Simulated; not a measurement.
Runs of the program on MnAs. It takes space group P6_3/mmc (No. 194, hexagonal). The conventional cell has a = 3.710 Å, b = 3.710 Å, c = 5.691 Å, α = 90.00°, β = 90.00°, γ = 120.00°. As (site symmetry -6m2) is surrounded by 6 Mn at 2.57 Å. Mn (site symmetry -3m) is surrounded by 6 As at 2.57 Å and 2 Mn at 2.85 Å.

```csv
task,level,fixed moment (μB),cell,k mesh,pressure (GPa),moment (μB)
single point,PBEsol,6.0,as given,7 × 7 × 4,(a),6.00
relaxation of cell and atoms,BLYP+D3(BJ),-,relaxed,8 × 8 × 5,0.0,5.20
single point,PBEsol,10.0,as given,7 × 7 × 4,14.0,10.00
single point,PBEsol,4.0,as given,7 × 7 × 4,-18.4,4.00
single point,PBEsol,16.0,as given,7 × 7 × 4,61.4,16.00
```

Alike in all rows: potentials or basis built-in PAW; spin collinear, ferromagnetic start; cutoff (eV) 420; smearing fermi-dirac 0.05 eV.

**Question.** Fill in the values left out.

**Answer.** (a) -10.0.

Caveats: only a ferromagnetic start was run, and an antiferromagnetic order may lie lower in energy; the PAW data sets come from PBE, with cores solved anew for the run's functional, which leaves a small shift of forces and pressure; the total moment is fixed, so each spin has its own Fermi level (some runs); the thresholds are loose for stress (some runs); the plane-wave basis is chosen anew once the cell has moved, so the energies of steps on either side of that aren't comparable (some runs); the pressure on the cell as given is tens of GPa (some runs).

Runs at the PBE level aren't shown here.

Wall times with 4 atoms in the input: PBEsol single point (4 runs), 5.2 to 6.7 s each on 2 threads of Arm Neoverse V1; BLYP+D3(BJ) cell relaxation, 29 s on 2 threads of Intel Xeon Platinum 8488C (Sapphire Rapids). Launch command: `dft run input.yaml --threads 2 --pin off --max-ram 5632MiB --backend cpu --events-out ev --progress --plain --runs-dir out`. This isn't a like-for-like benchmark. The hosts were shared with other jobs. The program was a development build.
